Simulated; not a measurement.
Wanted: the native input for a run.

| Property | Result |
| --- | --- |
| Task | relaxation of the atoms |
| Functional | PBE |
| Potentials or basis | built-in PAW |
| Cutoff | 420 eV (not typed: the program's choice for these potentials) |
| k mesh | 9 × 9 × 3 |
| Occupations | fermi-dirac, width 0.05 eV |
| Spin | no spin polarisation |

Crystal: LuSb2.

```
Lu Sb
1.0
     1.64289   -3.15505    0.00000
     1.64289    3.15505    0.00000
     0.00000    0.00000    8.62878
Lu Sb
1 2
Direct
  0.00000 0.00000 0.00000
  0.00000 0.50000 0.28857
  0.50000 0.00000 0.71143
```

The cell comes from a database or a generator and needn't be the stable form of this composition.

One way to write it, as run:

input.yaml

```yaml
crystal:
  lattice:
    - [1.642893, -3.155047, 0.0]
    - [1.642893, 3.155047, 0.0]
    - [0.0, 0.0, 8.628783]
  atoms:
    - { symbol: Lu, position: [0.0, 0.0, 0.0] }
    - { symbol: Sb, position: [0.0, 0.5, 0.288573] }
    - { symbol: Sb, position: [0.5, 0.0, 0.711427] }
hamiltonian:
  xc: pbe
  pseudopotentials: { kind: paw }
kpoints:
  mp_grid: { grid: [9, 9, 3] }
scf:
  occupations: { method: fermi_dirac, width: 0.05 }
output:
  forces: true
  stress: true
  eigenvalues: true
relax:
  f_tol: 0.01
  max_steps: 40
```

Potentials or basis: built-in PAW.

Run with:

```bash
$ dft run input.yaml --threads 2 --pin off --max-ram 5632MiB --backend cpu --events-out ev --progress --plain --runs-dir out
```

It gave:

```json
{
  "Energy gained by relaxing": "0.0 meV/atom",
  "Ionic steps": "2",
  "Pressure after relaxing": "-0.4 GPa",
  "Largest force after relaxing": "0.004 eV/Å",
  "Band gap on the k mesh": "none (metal or under the smearing width)"
}
```

Caveat: the thresholds are loose for stress.

Run time: 29 s on 2 threads of Arm Neoverse N1, on a shared host, peak memory 0.42 GiB.
